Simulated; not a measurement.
## BiTe₃: computed properties

The calculation used DFT PBEsol, scalar-relativistic, plane waves, PAW.

Plane waves to 420 eV, a k mesh through Γ of 12×12×12 on the computed 4-atom cell and Gaussian smearing (0.10 eV); no spin polarisation.

The structure is relaxed at this level of theory with its symmetry kept. Whether it is the stable form of this composition wasn't checked.

```cif
data_structure
_symmetry_space_group_name_H-M 'P 1'
_symmetry_Int_Tables_number 1
_cell_length_a 8.6473
_cell_length_b 8.6473
_cell_length_c 8.6473
_cell_angle_alpha 28.006
_cell_angle_beta 28.006
_cell_angle_gamma 28.006
_cell_volume 125.92
loop_
_atom_site_label
_atom_site_type_symbol
_atom_site_fract_x
_atom_site_fract_y
_atom_site_fract_z
_atom_site_occupancy
Bi1 Bi 0.39271 0.39271 0.39271 1
Te1 Te 0.22354 0.22354 0.22354 1
Te2 Te 0.97682 0.97682 0.97682 1
Te3 Te 0.80542 0.80542 0.80542 1
```

(1) Formation energy from the elements' standard states (uncorrected)?

(2) Density of states at the Fermi level?

(3) Löwdin character within 0.5 eV of the Fermi level?

(4) Bader charges (e)?

Spin-orbit coupling is left out, which matters for the bands of heavy elements.

Answers

(1) +0.032 eV/atom.

(2) 2.62 states/eV per cell.

(3) Te 5p 77 %, Bi 6p 15 %.

(4) Bi (1 in the cell) 0.42, Te (1 in the cell) -0.01, Te (1 in the cell) -0.21, Te (1 in the cell) -0.20.

Cost: 1 run of about 6.7 core-minutes, on Arm Neoverse V2 (shared hosts).